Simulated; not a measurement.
CH3CN on the (111) surface of InAs, space group F-43m (No. 216) (top face towards +c; held atoms: 1, 2, 3, 4, 5, 6, 7, 8), one molecule per 66.3 Å². Starting structure (flat, lowest atom H over a hollow As-In site; the molecule's atoms stand last):

```yaml
crystal:
  lattice:
    - [8.74940, 0.00000, 0.00000]
    - [-4.37470, 7.57720, 0.00000]
    - [0.00000, 0.00000, 24.06671]
  atoms:
    - { symbol: As, position: [0.50000, 0.00000, 0.33241] }
    - { symbol: As, position: [0.50000, 0.50000, 0.33241] }
    - { symbol: As, position: [0.00000, 0.00000, 0.33241] }
    - { symbol: As, position: [0.00000, 0.50000, 0.33241] }
    - { symbol: In, position: [0.16667, 0.83333, 0.36951] }
    - { symbol: In, position: [0.16667, 0.33333, 0.36951] }
    - { symbol: In, position: [0.66667, 0.83333, 0.36951] }
    - { symbol: In, position: [0.66667, 0.33333, 0.36951] }
    - { symbol: As, position: [0.66667, 0.83333, 0.49127] }
    - { symbol: As, position: [0.66667, 0.33333, 0.49127] }
    - { symbol: As, position: [0.16667, 0.83333, 0.49127] }
    - { symbol: As, position: [0.16667, 0.33333, 0.49127] }
    - { symbol: In, position: [0.33333, 0.66667, 0.51833] }
    - { symbol: In, position: [0.33333, 0.16667, 0.51833] }
    - { symbol: In, position: [0.83333, 0.66667, 0.51833] }
    - { symbol: In, position: [0.83333, 0.16667, 0.51833] }
    - { symbol: C, position: [0.97096, 0.95119, 0.62492] }
    - { symbol: C, position: [0.84099, 0.76253, 0.62492] }
    - { symbol: N, position: [0.73817, 0.61331, 0.62492] }
    - { symbol: H, position: [0.09408, 0.97287, 0.64522] }
    - { symbol: H, position: [0.00000, 0.00000, 0.58149] }
    - { symbol: H, position: [0.91741, 0.02381, 0.64805] }
```

Computed with DFT PBE, scalar-relativistic, plane waves, PAW. Settings: cutoff 420 eV, Γ-centred mesh 3×3×1 on the computed 22-atom cell, Gaussian smearing of 0.10 eV; no spin polarisation. The cell repeats along c with a dipole correction in the vacuum.

E_ads is per molecule, from the clean relaxed slab and the free relaxed molecule; negative means bound; no zero-point or thermal terms, forces under 0.04 eV/Å, and the free molecule is spin-polarised where open-shell. Heights count from the highest slab atom.

(1) How strongly does it adsorb?

(2) Does the molecule survive, and how close does it come to the surface?

(3) How do the dipole along +c and the top face's work function change?

Each end is the local minimum that its start leads to. This functional has no dispersion correction, so weak binding is underestimated.

Answers

(1) -0.15 eV.

(2) It stays whole. Its lowest atom lies 2.69 Å over the highest slab atom; shortest contacts N–In 2.74 Å.

(3) The dipole changes by +0.419 e·Å a cell, the work function by -1.14 eV.

Wall times, where recorded: PBE single point (3 runs, 6 to 22 atoms), 5.2 to 50 s each on 4 threads; PBE cell relaxation (2 atoms), 2.1 min on one thread; PBE relaxation (5 runs, 6 to 22 atoms), 16 s to 46 min each on 4 threads. They ran on various Arm Neoverse and Intel Xeon processors. Launch command of the longest: `dft run input.yaml --threads 4 --pin off --max-ram 10240MiB --backend cpu --events-out ev --progress --plain --runs-dir out`. The times give a sense of scale, and aren't a controlled comparison. The hosts were shared, so the times are rough. The program was a development build.
